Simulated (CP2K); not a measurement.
ThIn3:

```
Th In
1.0
     4.96000    0.00000    0.00000
     0.00000    4.96000    0.00000
     0.00000    0.00000    4.96000
Th In
1 3
Cartesian
  0.0000 0.0000 0.0000
  2.4800 2.4800 0.0000
  2.4800 0.0000 2.4800
  0.0000 2.4800 2.4800
```

Program: CP2K 2026.2. Alike in all runs: task single point; no spin polarisation; cell as given; k mesh 6 × 6 × 6.

Task: Order these runs on this cell by their pressure, lowest first.
A. level PBE; potentials or basis GTH_POTENTIALS Th GTH-PBE-q12; POTENTIAL_UZH In GTH-PBE-q13; TZVP-MOLOPT-SR-GTH, TZVP-MOLOPT-PBE-GTH basis; smearing fermi-dirac 0.05 eV; EPS_DEFAULT 1.0E-10; k points reduced by the point group yes; mesh centred on Gamma yes; ADDED_MOS [19]; CUTOFF of the grids 450 Ry
B. level revTPSS; potentials or basis GTH_POTENTIALS Th GTH-PBE-q12; POTENTIAL_UZH In GTH-SCAN-q13; DZVP-MOLOPT-SR-GTH basis; smearing methfessel-paxton 0.1 eV; EPS_DEFAULT 1.0E-9; k points reduced by the point group yes; ADDED_MOS [11]; CUTOFF of the grids 675 Ry; other keys added_mos = [11]; gamma_centred = no; xc_deriv = SPLINE2_SMOOTH; …
C. level RPBE+D3(BJ)+ATM; potentials or basis GTH_POTENTIALS Th GTH-PBE-q12, In GTH-PBE-q13; DZVP-MOLOPT-SR-GTH basis; smearing fermi-dirac 0.05 eV; EPS_DEFAULT 1.0E-9; mesh centred on Gamma yes; ADDED_MOS [19]; CUTOFF of the grids 450 Ry; other keys r_cutoff = 30

Result: C (-22.8 GPa), B (-8.4 GPa), A (-6.2 GPa).

Caveats: the basis of atomic orbitals isn't converged, which shifts pressures, moduli and gaps; the potentials were made for another functional, which shifts forces and pressure (some runs); so large a pressure means that the cell lies far from this level's equilibrium, or that cutoff or potentials fall short (some runs); pairwise dispersion overbinds metals, which lowers pressure and volume (some runs).

Cost: 3 timed runs behind this (inputs of 4 atoms) needed 2.2 to 3.8 min of wall time each, on 2 threads of Arm Neoverse V1. Among them: PBE single point, 2.2 min; revTPSS single point, 3.8 min. Launch command of the longest: `OMP_NUM_THREADS=2 cp2k.psmp -i thin3_scf.inp -o thin3_scf.out`. The times give a sense of scale, and aren't a controlled comparison. The hosts were shared, so the times are rough.
